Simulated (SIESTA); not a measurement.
LuSe under changes of volume

One of the cells (22.104 Å³/atom); the others are scaled copies at fixed shape and fractional positions:

```
CELL_PARAMETERS angstrom
0.00000 2.80646 2.80646
2.80646 0.00000 2.80646
2.80646 2.80646 0.00000
ATOMIC_POSITIONS crystal
Lu 0.00000 0.00000 0.00000
Se 0.50000 0.50000 0.50000
```

* Program: SIESTA 5.4.2
* Functional: PBE
* Potentials or basis: PseudoDojo 0.4 standard (PBE files)
* Basis: DZP (energy shift 0.002 Ry; radii capped at 9.5 bohr)
* Grid cutoff: 500 Ry
* Energy shift: 0.002 Ry
* k mesh: 8 × 8 × 8
* Occupations: fermi-dirac, width 0.05 eV
* Spin: no spin polarisation

```tsv
volume (Å³/atom)	energy over the lowest point (meV/atom)	pressure (GPa)
20.371	81.12	11.8
20.804	52.89	9.0
21.238	31.61	6.8
22.104	?	?
22.538	0.89	1.2
22.971	0.00	-0.5
```

Problem. What does the run at 22.104 Å³/atom give?

Solution. Energy over the lowest point 6.02 meV/atom; pressure 2.8 GPa.

Worked out: A Birch-Murnaghan fit of order 3 (a polynomial in V^(-2/3)) to the other rows has its minimum at 22.85 Å³/atom with B0 = V·E''(V) = 77 GPa and B' = 4.9. It gives 6.16 meV/atom at 22.104 Å³/atom, against the run's 6.02, and -dE/dV = 2.8 GPa, against 2.8.

Energies are extrapolated to zero smearing.

Caveats: semicore shells carry a single zeta, which can move pressures by several GPa and volumes by a few percent; the basis of atomic orbitals isn't converged, which shifts pressures, moduli and gaps.

Time and hardware: 6 timed runs behind this (PBE single point; inputs of 2 atoms) took 66 to 94 s of wall time each (median 74 s), on one thread of AMD EPYC 7R43 (Zen 3). Launch command of the longest: `siesta LuSe.fdf > LuSe.out 2>&1`. The hosts were shared with other jobs, which can slow a run.
